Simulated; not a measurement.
Li2Se under changes of volume

One of the cells (18.045 Å³/atom); the others are scaled copies at fixed shape and fractional positions:

```
CELL_PARAMETERS angstrom
0.00000 3.00250 3.00250
3.00250 0.00000 3.00250
3.00250 3.00250 0.00000
ATOMIC_POSITIONS crystal
Se 0.00000 0.00000 0.00000
Li 0.75000 0.75000 0.75000
Li 0.25000 0.25000 0.25000
```

```yaml
Program: an electronic-structure code
Functional: LDA
Potentials_or_basis: all-electron LAPW, scalar-relativistic
Cutoff: 151 eV (chosen from the basis error)
Basis_error_allowed: 0.002 eV/atom
k_mesh: 8 × 8 × 8
Occupations: fermi-dirac, width 0.05 eV
Spin: no spin polarisation
```

| volume (Å³/atom) | energy over the lowest point (meV/atom) | pressure (GPa) | gap on the mesh (eV) |
| --- | --- | --- | --- |
| 16.962 | 0.00 | -0.6 | 2.76 |
| 17.323 | 2.20 | -1.3 | 2.78 |
| 17.684 | 5.98 | -2.0 | 2.80 |
| 18.045 | 11.14 | -2.6 | 2.81 |
| 18.406 | 17.57 | -3.1 | 2.83 |
| 18.767 | 25.14 | -3.6 | 2.84 |
| 19.128 | ? | ? | ? |

**Question.** What does the run at 19.128 Å³/atom give?

**Answer.** Energy over the lowest point 33.72 meV/atom; pressure -4.0 GPa; gap on the mesh 2.85 eV.

Worked out: A Birch-Murnaghan fit of order 3 (a polynomial in V^(-2/3)) to the other rows has its minimum at 16.69 Å³/atom, just outside them, with B0 = V·E''(V) = 39 GPa and B' = 3.9. It gives 33.73 meV/atom at 19.128 Å³/atom, against the run's 33.72, and -dE/dV = -4.0 GPa, against -4.0. A straight line through the other rows of the gap, of slope 0.792 eV per unit of ln V, extrapolates to 2.86 eV, against the run's 2.85.

Energies are extrapolated to zero smearing.

A mesh can miss the band edges. Spin-orbit coupling on Se is left out.

Time and hardware: 7 timed runs behind this (LDA single point; inputs of 3 atoms) needed 2 to 2.2 s of wall time each (median 2.1 s), on 2 threads of Arm Neoverse V1. Launch command: `dft run input.yaml --threads 2 --pin off --max-ram 8192MiB --backend cpu --events-out ev --progress --plain --runs-dir out`. The hosts were shared, and the program was a development build.
